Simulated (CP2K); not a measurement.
Runs of CP2K 2026.2 on BaO. The structure is cubic, space group Fm-3m (No. 225). Conventional cell: a = 5.500 Å, b = 5.500 Å, c = 5.500 Å, α = 90.00°, β = 90.00°, γ = 90.00°. Ba (site symmetry m-3m) has 6 O at 2.75 Å as nearest neighbours. O (site symmetry m-3m) has 6 Ba at 2.75 Å as nearest neighbours. 

| task | level | potentials or basis | smearing | EPS_DEFAULT | NGRIDS | points a segment of the path (NPOINTS) | bands added on the path | CUTOFF of the grids | gap on the mesh (eV) | pressure (GPa) |
| --- | --- | --- | --- | --- | --- | --- | --- | --- | --- | --- |
| band structure | PBEsol | POTENTIAL_UZH Ba GTH-PBE-q10, O GTH-PBE-q6; TZVP-MOLOPT-PBE-GTH basis | fermi-dirac 0.01 eV | 1.0E-9 | 4 | 10 | 4 | 600 Ry | 1.73 | 1.4 |
| band structure | r2SCAN | POTENTIAL_UZH Ba GTH-SCAN-q10, O GTH-SCAN-q6; TZVP-MOLOPT-SCAN-GTH basis | fermi-dirac 0.0259 eV | 1.0E-10 | 5 | 10 | 4 | 850 Ry | 2.31 | 4.5 |
| band structure | LDA | GTH_POTENTIALS Ba GTH-PADE-q10, O GTH-PADE-q6; TZVP-MOLOPT-PBE-GTH basis | fermi-dirac 0.01 eV | 1.0E-9 | 4 | 10 | 4 | 600 Ry | 1.79 | (b) |
| single point | PBEsol | POTENTIAL_UZH Ba GTH-PBE-q10, O GTH-PBE-q6; TZVP-MOLOPT-PBE-GTH basis | fermi-dirac 0.05 eV | 1.0E-10 | 4 | - | - | 600 Ry | 1.73 | 1.4 |
| band structure | TB-mBJ | POTENTIAL_UZH Ba GTH-PBE-q10, O GTH-PBE-q6; TZVP-MOLOPT-PBE-GTH basis | fermi-dirac 0.05 eV | 1.0E-9 | 5 | 8 | 4 | 850 Ry | (a) | - |

Alike in all rows: no spin polarisation; cell as given; k mesh 8 × 8 × 8.

Q: Fill in the values left out.

A: (a) 2.28; (b) -1.7.

Caveats: spin-orbit coupling is left out, which moves the levels of the heavy elements; the basis of atomic orbitals isn't converged, which shifts pressures, moduli and gaps; the potentials were made for another functional, which shifts forces and pressure (some runs); this is a model potential without an energy functional, so only levels have meaning (some runs).

A k mesh can miss the band edges, and the runs leave out spin-orbit coupling on Ba.

Wall times with 2 atoms in the input: r2SCAN band structure, 80 s; LDA band structure, 1.8 min; PBEsol band structure, 1.9 min; PBEsol single point, 2.5 min; TB-mBJ band structure, 7 min. They ran on one thread of Arm Neoverse V2. Launch command of the longest: `OMP_NUM_THREADS=1 cp2k.psmp -i bao_bands.inp -o bao_bands.out`. Each time covers all that its run computed. The hosts were shared with other jobs, which can slow a run.
